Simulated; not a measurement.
# Cu on an In site in InP

The calculation used DFT PBE, scalar-relativistic, plane waves, PAW. Settings: 420 eV cutoff, 2×2×2 k-mesh, shifted by half a step, Gaussian smearing of 0.02 eV, collinear spin.

Host crystal, relaxed:

```
In P
1.0
     0.00000    2.97989    2.97989
     2.97989    0.00000    2.97989
     2.97989    2.97989    0.00000
In P
1 1
Direct
  0.00000 0.00000 0.00000
  0.25000 0.25000 0.25000
```

Supercell of 32 atoms, rows in host cell vectors: 3 -1 -1; -1 3 -1; -1 -1 3. Atoms relax at the host's cell, keeping the symmetry that the supercell leaves at the site. The cell is small, so energies carry finite-size errors of tenths of an eV. The host's Kohn–Sham gap is 0.44 eV. Atoms are taken from and returned to the elements' standard states. Charged cells are corrected for image charges with the computed static dielectric tensor (mean 15.1) and aligned with the host's potential at far atoms (alignment terms reach 0.21 eV; the program doubts the alignment in some charges, where it is up to 0.21 eV). No band-filling term is added, and the Fermi level counts from the host's valence band top.

Defect: Cu on an In site set at (0.000, 0.000, 0.000) of the host cell. Before relaxation its nearest neighbours are 4 P at 2.58 Å.

| charge | E_f at the valence band top (eV) | over the neutral state (eV) | moment (μB) | largest move (Å) | atoms near the site |
| --- | --- | --- | --- | --- | --- |
| +1 | 2.37 | 0.30 | 1.50 | 0.23 | 4 P at 2.35 Å |
| 0 | 2.07 | 0.00 | 2.00 | 0.22 | 4 P at 2.36 Å |
| -1 | 2.14 | 0.07 | 0.51 | 0.22 | 4 P at 2.36 Å |

Among the charges computed the stable one is 0 at the valence band top, changing to -1 at 0.07 eV. In charge +1 the extra carrier would gain by moving to a band edge of the host, so it isn't bound in the gap. In charge +1, 0, -1 the cell has partly filled bands: a level of the defect may be part filled, the carrier may sit in the host's bands, or levels may cross between the k points, so transitions that involve it are doubtful. Without the alignment that the program doubts, the level (0/-1) would lie at -0.09 eV, outside the gap, so these runs don't decide whether the defect changes charge there. Fractional moments come from partly filled bands of the small cell.

Run times: 7 of the runs behind this needed 5.4 s to 3.1 min of wall time each (median 31 s), on 1 to 4 threads of Arm Neoverse V1 or Arm Neoverse V2 (where recorded). For example: PBE single point, 11 s on 4 threads; PBE relaxation (3 runs), 2.3 to 3.1 min each on 4 threads. Launch command of the longest: `dft run input.yaml --threads 4 --pin off --max-ram 6144MiB --backend cpu --events-out ev --progress --plain --runs-dir out`. Each time covers all that its run computed. Some machines were shared, so the times are rough. The program was a development build.
